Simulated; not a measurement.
# Bands of LiCuS₂

```xyz
4
Lattice="3.8661 -1.7106 0.0000 3.8661 1.7106 0.0000 -2.8011 0.0000 5.3727" Properties=species:S:1:pos:R:3 pbc="T T T"
Li    2.4655    0.0000    2.6863
Cu    3.8661    0.0000    0.0000
S     4.6945    0.0000    3.9453
S     0.2366    0.0000    1.4273
```

Atoms are numbered in the order listed.

The cell is the one relaxed in the Materials Project (mp-753722), not relaxed further here; entries there can be hypothetical.

These are results of DFT, PBEsol, all-electron LAPW, scalar-relativistic, not measurements.

Settings: a Γ-centred 13×13×8 k mesh, Fermi–Dirac smearing of 0.03 eV, basis error target 1 meV/atom, no spin polarisation.

Points in fractions of the reciprocal vectors of this cell: Γ (0, 0, 0), C (-0.312, 0.312, 0), C2 (-0.688, -0.312, 0), Y2 (-0.5, -0.5, 0), M2 (-0.5, -0.5, 0.5), D (-0.724, -0.276, 0.5), D2 (-0.276, 0.276, 0.5), A (0, 0, 0.5). The path joins them by straight lines in the order Γ–C–C2–Y2–Γ–M2–D–D2–A; legs that retrace an earlier one aren't tabulated. Energies are in eV from the Fermi level.

Task: Metal or insulator at this level of theory?

Result: No gap opens: metallic or semimetallic.

Task: Tabulate bands 23 to 28, counted from the lowest band of the run, along the path.

Result: 
```json
{"k (1/Å)": "0.00", "point": "Γ", "band 23": "-1.13", "band 24": "-0.22", "band 25": "0.85", "band 26": "0.87", "band 27": "3.65", "band 28": "4.58"}
{"k (1/Å)": "0.16", "point": "", "band 23": "-1.48", "band 24": "-0.27", "band 25": "-0.15", "band 26": "1.55", "band 27": "3.89", "band 28": "4.71"}
{"k (1/Å)": "0.33", "point": "", "band 23": "-1.69", "band 24": "-1.25", "band 25": "-0.44", "band 26": "1.91", "band 27": "4.34", "band 28": "5.01"}
{"k (1/Å)": "0.49", "point": "", "band 23": "-2.35", "band 24": "-1.24", "band 25": "-0.71", "band 26": "2.02", "band 27": "4.75", "band 28": "5.20"}
{"k (1/Å)": "0.66", "point": "", "band 23": "-2.35", "band 24": "-1.06", "band 25": "-0.90", "band 26": "1.87", "band 27": "4.56", "band 28": "5.10"}
{"k (1/Å)": "0.82", "point": "", "band 23": "-2.31", "band 24": "-1.41", "band 25": "-0.75", "band 26": "1.44", "band 27": "4.00", "band 28": "5.11"}
{"k (1/Å)": "0.98", "point": "", "band 23": "-2.26", "band 24": "-1.64", "band 25": "-0.90", "band 26": "0.82", "band 27": "3.94", "band 28": "4.79"}
{"k (1/Å)": "1.15", "point": "C", "band 23": "-2.15", "band 24": "-1.70", "band 25": "-1.28", "band 26": "0.11", "band 27": "4.33", "band 28": "4.67"}
{"k (1/Å)": "1.29", "point": "", "band 23": "-2.22", "band 24": "-1.70", "band 25": "-1.07", "band 26": "0.41", "band 27": "4.01", "band 28": "4.78"}
{"k (1/Å)": "1.44", "point": "", "band 23": "-2.24", "band 24": "-1.69", "band 25": "-0.82", "band 26": "0.62", "band 27": "3.60", "band 28": "5.08"}
{"k (1/Å)": "1.59", "point": "", "band 23": "-2.25", "band 24": "-1.66", "band 25": "-0.65", "band 26": "0.72", "band 27": "3.30", "band 28": "5.34"}
{"k (1/Å)": "1.73", "point": "", "band 23": "-2.25", "band 24": "-1.66", "band 25": "-0.65", "band 26": "0.72", "band 27": "3.30", "band 28": "5.34"}
{"k (1/Å)": "1.88", "point": "", "band 23": "-2.24", "band 24": "-1.69", "band 25": "-0.82", "band 26": "0.62", "band 27": "3.60", "band 28": "5.08"}
{"k (1/Å)": "2.02", "point": "", "band 23": "-2.22", "band 24": "-1.70", "band 25": "-1.07", "band 26": "0.41", "band 27": "4.01", "band 28": "4.78"}
{"k (1/Å)": "2.17", "point": "C2", "band 23": "-2.15", "band 24": "-1.70", "band 25": "-1.28", "band 26": "0.11", "band 27": "4.33", "band 28": "4.67"}
{"k (1/Å)": "2.27", "point": "", "band 23": "-1.75", "band 24": "-1.64", "band 25": "-1.45", "band 26": "-0.28", "band 27": "4.66", "band 28": "4.76"}
{"k (1/Å)": "2.37", "point": "", "band 23": "-1.81", "band 24": "-1.46", "band 25": "-1.20", "band 26": "-0.48", "band 27": "4.97", "band 28": "5.00"}
{"k (1/Å)": "2.47", "point": "", "band 23": "-1.77", "band 24": "-1.34", "band 25": "-1.26", "band 26": "-0.09", "band 27": "5.29", "band 28": "5.29"}
{"k (1/Å)": "2.57", "point": "", "band 23": "-1.74", "band 24": "-1.64", "band 25": "-1.17", "band 26": "0.51", "band 27": "5.51", "band 28": "5.63"}
{"k (1/Å)": "2.66", "point": "", "band 23": "-1.90", "band 24": "-1.73", "band 25": "-1.20", "band 26": "1.11", "band 27": "5.64", "band 28": "5.73"}
{"k (1/Å)": "2.76", "point": "", "band 23": "-2.07", "band 24": "-1.72", "band 25": "-1.35", "band 26": "1.57", "band 27": "5.56", "band 28": "5.70"}
{"k (1/Å)": "2.86", "point": "Y2", "band 23": "-1.96", "band 24": "-1.71", "band 25": "-1.49", "band 26": "1.75", "band 27": "5.46", "band 28": "5.71"}
{"k (1/Å)": "2.99", "point": "", "band 23": "-1.93", "band 24": "-1.69", "band 25": "-1.28", "band 26": "1.71", "band 27": "5.48", "band 28": "5.70"}
{"k (1/Å)": "3.12", "point": "", "band 23": "-1.83", "band 24": "-1.61", "band 25": "-0.85", "band 26": "1.59", "band 27": "5.47", "band 28": "5.66"}
{"k (1/Å)": "3.25", "point": "", "band 23": "-1.68", "band 24": "-1.43", "band 25": "-0.35", "band 26": "1.43", "band 27": "5.18", "band 28": "5.75"}
{"k (1/Å)": "3.38", "point": "", "band 23": "-1.50", "band 24": "-1.12", "band 25": "0.12", "band 26": "1.23", "band 27": "4.67", "band 28": "5.82"}
{"k (1/Å)": "3.52", "point": "", "band 23": "-1.32", "band 24": "-0.73", "band 25": "0.51", "band 26": "1.04", "band 27": "4.14", "band 28": "5.30"}
{"k (1/Å)": "3.65", "point": "", "band 23": "-1.18", "band 24": "-0.37", "band 25": "0.78", "band 26": "0.90", "band 27": "3.77", "band 28": "4.80"}
{"k (1/Å)": "3.78", "point": "Γ", "band 23": "-1.13", "band 24": "-0.22", "band 25": "0.85", "band 26": "0.87", "band 27": "3.65", "band 28": "4.58"}
{"k (1/Å)": "3.90", "point": "", "band 23": "-1.13", "band 24": "-0.28", "band 25": "0.84", "band 26": "0.87", "band 27": "3.78", "band 28": "4.72"}
{"k (1/Å)": "4.01", "point": "", "band 23": "-1.15", "band 24": "-0.42", "band 25": "0.80", "band 26": "0.86", "band 27": "4.11", "band 28": "5.05"}
{"k (1/Å)": "4.13", "point": "", "band 23": "-1.18", "band 24": "-0.59", "band 25": "0.75", "band 26": "0.85", "band 27": "4.40", "band 28": "5.30"}
{"k (1/Å)": "4.25", "point": "", "band 23": "-1.21", "band 24": "-0.71", "band 25": "0.69", "band 26": "0.84", "band 27": "4.38", "band 28": "5.29"}
{"k (1/Å)": "4.37", "point": "", "band 23": "-1.24", "band 24": "-0.77", "band 25": "0.64", "band 26": "0.82", "band 27": "4.15", "band 28": "5.20"}
{"k (1/Å)": "4.49", "point": "", "band 23": "-1.26", "band 24": "-0.80", "band 25": "0.61", "band 26": "0.80", "band 27": "3.93", "band 28": "5.12"}
{"k (1/Å)": "4.61", "point": "M2", "band 23": "-1.27", "band 24": "-0.80", "band 25": "0.60", "band 26": "0.80", "band 27": "3.85", "band 28": "5.10"}
{"k (1/Å)": "4.72", "point": "", "band 23": "-1.45", "band 24": "-0.80", "band 25": "-0.04", "band 26": "1.28", "band 27": "3.89", "band 28": "5.37"}
{"k (1/Å)": "4.84", "point": "", "band 23": "-1.83", "band 24": "-0.84", "band 25": "-0.81", "band 26": "1.68", "band 27": "4.01", "band 28": "6.07"}
{"k (1/Å)": "4.96", "point": "", "band 23": "-2.05", "band 24": "-1.65", "band 25": "-0.83", "band 26": "1.92", "band 27": "4.19", "band 28": "6.82"}
{"k (1/Å)": "5.08", "point": "", "band 23": "-2.28", "band 24": "-2.11", "band 25": "-0.86", "band 26": "2.01", "band 27": "4.41", "band 28": "6.78"}
{"k (1/Å)": "5.19", "point": "", "band 23": "-2.15", "band 24": "-2.05", "band 25": "-0.90", "band 26": "1.95", "band 27": "4.62", "band 28": "6.14"}
{"k (1/Å)": "5.31", "point": "", "band 23": "-2.18", "band 24": "-1.78", "band 25": "-0.94", "band 26": "1.74", "band 27": "4.71", "band 28": "5.53"}
{"k (1/Å)": "5.43", "point": "D", "band 23": "-2.22", "band 24": "-1.49", "band 25": "-0.98", "band 26": "1.39", "band 27": "4.59", "band 28": "5.04"}
{"k (1/Å)": "5.56", "point": "", "band 23": "-2.23", "band 24": "-1.40", "band 25": "-0.98", "band 26": "1.21", "band 27": "4.34", "band 28": "5.08"}
{"k (1/Å)": "5.70", "point": "", "band 23": "-2.24", "band 24": "-1.27", "band 25": "-0.97", "band 26": "0.93", "band 27": "3.93", "band 28": "5.25"}
{"k (1/Å)": "5.83", "point": "", "band 23": "-2.26", "band 24": "-1.16", "band 25": "-0.97", "band 26": "0.71", "band 27": "3.66", "band 28": "5.37"}
{"k (1/Å)": "5.96", "point": "", "band 23": "-2.26", "band 24": "-1.16", "band 25": "-0.97", "band 26": "0.71", "band 27": "3.66", "band 28": "5.37"}
{"k (1/Å)": "6.10", "point": "", "band 23": "-2.24", "band 24": "-1.27", "band 25": "-0.97", "band 26": "0.93", "band 27": "3.93", "band 28": "5.25"}
{"k (1/Å)": "6.23", "point": "", "band 23": "-2.23", "band 24": "-1.40", "band 25": "-0.98", "band 26": "1.21", "band 27": "4.34", "band 28": "5.08"}
{"k (1/Å)": "6.37", "point": "D2", "band 23": "-2.22", "band 24": "-1.49", "band 25": "-0.98", "band 26": "1.39", "band 27": "4.59", "band 28": "5.04"}
{"k (1/Å)": "6.51", "point": "", "band 23": "-2.24", "band 24": "-1.16", "band 25": "-1.00", "band 26": "0.83", "band 27": "4.34", "band 28": "4.65"}
{"k (1/Å)": "6.65", "point": "", "band 23": "-2.14", "band 24": "-1.00", "band 25": "-0.95", "band 26": "0.22", "band 27": "4.28", "band 28": "4.49"}
{"k (1/Å)": "6.80", "point": "", "band 23": "-1.50", "band 24": "-0.99", "band 25": "-0.92", "band 26": "-0.33", "band 27": "4.55", "band 28": "4.56"}
{"k (1/Å)": "6.94", "point": "", "band 23": "-1.33", "band 24": "-1.06", "band 25": "-0.96", "band 26": "-0.17", "band 27": "4.67", "band 28": "5.16"}
{"k (1/Å)": "7.09", "point": "", "band 23": "-1.32", "band 24": "-1.19", "band 25": "-0.91", "band 26": "0.67", "band 27": "4.57", "band 28": "5.55"}
{"k (1/Å)": "7.23", "point": "", "band 23": "-1.56", "band 24": "-1.32", "band 25": "-0.90", "band 26": "1.46", "band 27": "4.29", "band 28": "5.37"}
{"k (1/Å)": "7.38", "point": "A", "band 23": "-1.71", "band 24": "-1.67", "band 25": "-0.90", "band 26": "1.81", "band 27": "4.14", "band 28": "5.28"}
```

The run behind this (4 atoms in its input) took 4.4 min of wall time on one thread of Arm Neoverse V2, with a peak memory of 2.5 GiB. Command: `dft run input.yaml --threads 1 --pin off --max-ram 4096MiB --backend cpu --events-out ev --progress --plain --runs-dir out`. The host was shared, so the time is rough. The program was a development build.
